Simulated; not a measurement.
**RbAu: the effect of functional**

RbAu:

```xyz
2
Lattice="4.0705 0.0000 0.0000 0.0000 4.0705 0.0000 0.0000 0.0000 4.0705" Properties=species:S:1:pos:R:3 pbc="T T T"
Au    0.0000    0.0000    0.0000
Rb    2.0352    2.0352    2.0352
```

The cell isn't the ideal one: volume scaled by 0.98.

Alike in all runs:

- Program: an electronic-structure code
- Task: single point
- Potentials or basis: built-in PAW
- k mesh: 7 × 7 × 7
- Occupations: fermi-dirac, width 0.05 eV
- Spin: no spin polarisation

**Question.** One run gave: gap on the mesh 1.02 eV; pressure -2.1 GPa. Which functional did it use?
A. PBEsol
B. LDA
C. r2SCAN

**Answer.** B.

| functional | cutoff | gap on the mesh (eV) | pressure (GPa) |
| --- | --- | --- | --- |
| LDA | 420 eV (not typed: the program's choice for these potentials) | 1.02 | -2.1 |
| PBEsol | 420 eV (not typed: the program's choice for these potentials) | 1.03 | -0.5 |
| r2SCAN | 500 eV (not typed: the program's choice for these potentials) | 1.35 | 0.3 |

Caveats: odd divisions of the mesh miss points on the zone boundary, where band edges often lie, so the gap on the mesh can be too wide; spin-orbit coupling is left out, which moves the levels of the heavy elements; the PAW data sets come from PBE, with cores solved anew for the run's functional, which leaves a small shift of forces and pressure.

A k mesh can miss the band edges.

Runs at the PBE level aren't shown here.

Wall times with 2 atoms in the input: LDA single point, 0.85 s; PBEsol single point, 0.97 s; r2SCAN single point, 2 s. They ran on 2 threads of Intel Xeon Platinum 8259CL (Skylake/Cascade Lake). Launch command: `dft run input.yaml --threads 2 --pin off --max-ram 5632MiB --backend cpu --events-out ev --progress --plain --runs-dir out`. Each time covers all that its run computed. The hosts were shared with other jobs. The program was a development build.
